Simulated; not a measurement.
# Relaxing Al₁₁Cr₄

Computed with DFT PBE, scalar-relativistic, plane waves, PAW.

The start is a database structure of Al₁₁Cr₄, space group P-1 (No. 2).

The final relaxation ran on this input, with the default PAW datasets:

```yaml
crystal:
  lattice:
    - [5.0990791303, 0.0, 0.0]
    - [0.945131537, 5.061151079, 0.0]
    - [0.0632226252, 2.4575956543, 8.6156068998]
  atoms:
    - { symbol: Al, position: [0.183703, 0.278246, 0.369746] }
    - { symbol: Al, position: [0.816297, 0.721754, 0.630254] }
    - { symbol: Al, position: [0.849938, 0.465683, 0.125125] }
    - { symbol: Al, position: [0.150062, 0.534317, 0.874875] }
    - { symbol: Al, position: [0.0, 0.0, 0.0] }
    - { symbol: Al, position: [0.483704, 0.102472, 0.12376] }
    - { symbol: Al, position: [0.516296, 0.897528, 0.87624] }
    - { symbol: Al, position: [0.424753, 0.329313, 0.627687] }
    - { symbol: Al, position: [0.575247, 0.670687, 0.372313] }
    - { symbol: Al, position: [0.056746, 0.828639, 0.316903] }
    - { symbol: Al, position: [0.943254, 0.171361, 0.683097] }
    - { symbol: Cr, position: [0.699084, 0.145014, 0.400047], spin: 1.75 }
    - { symbol: Cr, position: [0.300916, 0.854986, 0.599953], spin: 1.75 }
    - { symbol: Cr, position: [0.342277, 0.602602, 0.133648], spin: 0.69 }
    - { symbol: Cr, position: [0.657723, 0.397398, 0.866352], spin: 0.69 }
basis:
  ecutwfc: 420
kpoints:
  mp_grid: { grid: [8, 8, 6] }
hamiltonian:
  xc: pbe
scf:
  occupations: { method: gaussian, width: 0.1 }
output:
  forces: true
  stress: true
  eigenvalues: true
  populations: true
magnetization:
  spin_polarized: true
relax:
  adjacent_minimum: "off"
  f_tol: 0.01
  max_steps: 80
  cell: { stress_tol: 0.05 }
```

Launched as:

```bash
dft run input.yaml --threads 4 --pin off --max-ram 10240MiB --backend cpu --events-out ev --progress --plain --runs-dir out
```

It took 6.3 min on 4 threads of Intel(R) Xeon(R) 6975P-C (Granite Rapids), on a shared host, peak memory 3.3 GiB.

The program printed at the end:

```
--- Stress (GPa, compression-positive) ---
       -0.008296       0.001596      -0.004909
        0.001596      -0.010837      -0.007584
       -0.004909      -0.007584      -0.016113
  P = ⅓ Tr σ = -0.0117 GPa (-0.117 kbar)
  k-point 0 ↑: bands = ["-61.7761", "-61.7723", "-61.2016", "-61.1995", "-33.2205", "-33.2115", "-33.1454", "-33.1315", "-33.0919", "-33.0735", "-32.6395", "-32.6110", "-32.5856", "-32.5831", "-32.5345", "-32.5321", "-0.2369", "1.6495", "1.8154", "4.8451", "5.1711", "5.3989", "5.4517", "5.4972", "5.9822", "6.6889", "6.9113", "7.1122", "7.1868", "7.1875", "7.2550", "7.6130", "7.6458", "7.9130", "8.0911", "8.4167", "8.4333", "8.6114", "8.6963", "8.8183", "8.9102", "9.2109", "9.2413", "9.3264", "9.5147", "9.5696", "9.8907", "10.5110", "10.5180", "10.6331", "10.9367", "11.3608", "11.6015", "11.9207", "12.2091", "12.4925", "12.6949", "12.9496", "13.0262", "13.4619", "13.8276", "14.2913"]
  k-point 1 ↑: bands = ["-61.7761", "-61.7723", "-61.2016", "-61.1995", "-33.2205", "-33.2115", "-33.1454", "-33.1315", "-33.0919", "-33.0735", "-32.6395", "-32.6110", "-32.5856", "-32.5831", "-32.5345", "-32.5321", "-0.1805", "1.1410", "2.4093", "4.8459", "5.1624", "5.1783", "5.3878", "5.7117", "6.0383", "6.4978", "6.5458", "6.8118", "7.1794", "7.4385", "7.5847", "7.6907", "7.7293", "7.9026", "8.1660", "8.3261", "8.4523", "8.6742", "8.7305", "8.7677", "8.8922", "9.1733", "9.2081", "9.2644", "9.5799", "9.5914", "9.8839", "10.4264", "10.6464", "10.6904", "10.9849", "11.3414", "11.6256", "11.9295", "12.2782", "12.5271", "12.8599", "12.9966", "13.1310", "13.1925", "13.7780", "13.8989"]
  k-point 2 ↑: bands = ["-61.7761", "-61.7723", "-61.2016", "-61.1995", "-33.2205", "-33.2115", "-33.1454", "-33.1315", "-33.0919", "-33.0735", "-32.6395", "-32.6110", "-32.5856", "-32.5831", "-32.5345", "-32.5321", "-0.0121", "0.6539", "3.1422", "4.6325", "4.9247", "5.1568", "5.4053", "5.6907", "6.0325", "6.2120", "6.5504", "6.7117", "7.2387", "7.3096", "7.5576", "7.6707", "7.9719", "8.1439", "8.2159", "8.3791", "8.4841", "8.6649", "8.7107", "8.7974", "8.8257", "9.1210", "9.1724", "9.3117", "9.5334", "9.5838", "9.9122", "10.3976", "10.6943", "10.8995", "11.0882", "11.2877", "11.7169", "12.0341", "12.2837", "12.5860", "12.9230", "12.9905", "13.2196", "13.4372", "13.4761", "13.7495"]
  k-point 195 ↓: bands = ["-60.5262", "-60.5241", "-60.0983", "-60.0959", "-32.0033", "-31.9932", "-31.9053", "-31.8888", "-31.8553", "-31.8526", "-31.5676", "-31.5561", "-31.4795", "-31.4694", "-31.4675", "-31.4252", "2.1848", "2.2875", "2.8754", "2.9443", "3.1994", "3.7120", "4.1691", "4.2632", "5.1137", "5.4012", "5.9779", "6.1478", "6.8845", "7.9361", "8.1954", "8.4647", "8.7525", "9.0944", "9.2542", "9.3021", "9.3841", "9.6824", "9.7019", "9.9000", "9.9190", "10.3725", "10.4081", "10.4949", "10.7588", "10.8899", "11.0756", "11.1218", "11.5339", "11.8131", "12.0907", "12.2672", "13.0925", "13.2371", "13.3278", "13.6458", "13.6514", "14.0262", "14.0882", "14.1823", "14.4659", "14.7640"]
--- Relaxed structure (5 steps of the walk, 5 accepted, 1 SCFs on fresh bases) ---
  F+E_penalty+E_count = -19425.49510487 eV   max|allowed force component| = 5.029e-3 eV/Å   (the final SCF, on the basis selected at the relaxed cell)
  cell:  # Å, volume = 222.1026 Å³
    - [5.094438, -0.005924, -0.003882]
    - [0.938391, 5.055815, 0.000297]
    - [0.053750, 2.457195, 8.621745]
  atoms:
    - { symbol: Al, position: [0.191015, 0.272404, 0.367212] }
    - { symbol: Al, position: [0.808985, 0.727596, 0.632788] }
    - { symbol: Al, position: [0.851982, 0.465661, 0.125817] }
    - { symbol: Al, position: [0.148018, 0.534339, 0.874183] }
    - { symbol: Al, position: [0.0, 0.0, 0.0] }
    - { symbol: Al, position: [0.489900, 0.100051, 0.124543] }
    - { symbol: Al, position: [0.510100, 0.899949, 0.875457] }
    - { symbol: Al, position: [0.424095, 0.329898, 0.626575] }
    - { symbol: Al, position: [0.575905, 0.670102, 0.373425] }
    - { symbol: Al, position: [0.057450, 0.823527, 0.317143] }
    - { symbol: Al, position: [0.942550, 0.176473, 0.682857] }
    - { symbol: Cr, position: [0.704990, 0.144395, 0.401066] }
    - { symbol: Cr, position: [0.295010, 0.855605, 0.598934] }
    - { symbol: Cr, position: [0.344113, 0.602178, 0.132548] }
    - { symbol: Cr, position: [0.655887, 0.397822, 0.867452] }
--- Löwdin populations: 15 sites ---
  site symbol q [e]    m [muB]
     0     Al      3.0078    -0.0963
     1     Al      3.0078    -0.0963
     2     Al      2.9522    -0.0324
     3     Al      2.9522    -0.0324
     4     Al      2.9282    -0.0724
     5     Al      2.9535    -0.0408
     6     Al      2.9535    -0.0408
     7     Al      3.0654    -0.0502
     8     Al      3.0654    -0.0502
     9     Al      2.9652    -0.0748
    10     Al      2.9652    -0.0748
    11     Cr     13.8070     1.8299
    12     Cr     13.8070     1.8299
    13     Cr     13.9698     0.7533
    14     Cr     13.9698     0.7533
  spilling = 0.007079 (of n_electrons = 89.000000)
```

Total energies depend on the potentials used, so only differences within one code and one set of settings carry meaning.

The result has space group P-1 (No. 2). Al on Wyckoff site i (2 atoms of the primitive cell) is coordinated by 4 Cr at 2.53–2.67 Å, 4 Al at 2.63–2.73 Å and 3 Al at 2.89–3.09 Å (next Al at 3.34 Å); Al on Wyckoff site i (2 atoms of the primitive cell) has 4 Cr at 2.56–2.76 Å, 2 Al at 2.63–2.69 Å and 3 Al at 2.86–2.91 Å (next Al at 2.95 Å); Al on Wyckoff site a (1 atom of the primitive cell) is coordinated by 2 Cr at 2.46 Å and 10 Al at 2.74–2.92 Å; Al on Wyckoff site i (2 atoms of the primitive cell) is coordinated by 4 Cr at 2.57–2.80 Å and 6 Al at 2.65–2.92 Å (next Al at 3.00 Å).

Against the elements it lies at -0.13 eV/atom. Formation energies are uncorrected and refer to the elements' standard structures at the same level.

The k mesh leaves about 4 meV/atom of noise in metals.

A structure relaxed within its symmetry needn't be a true minimum.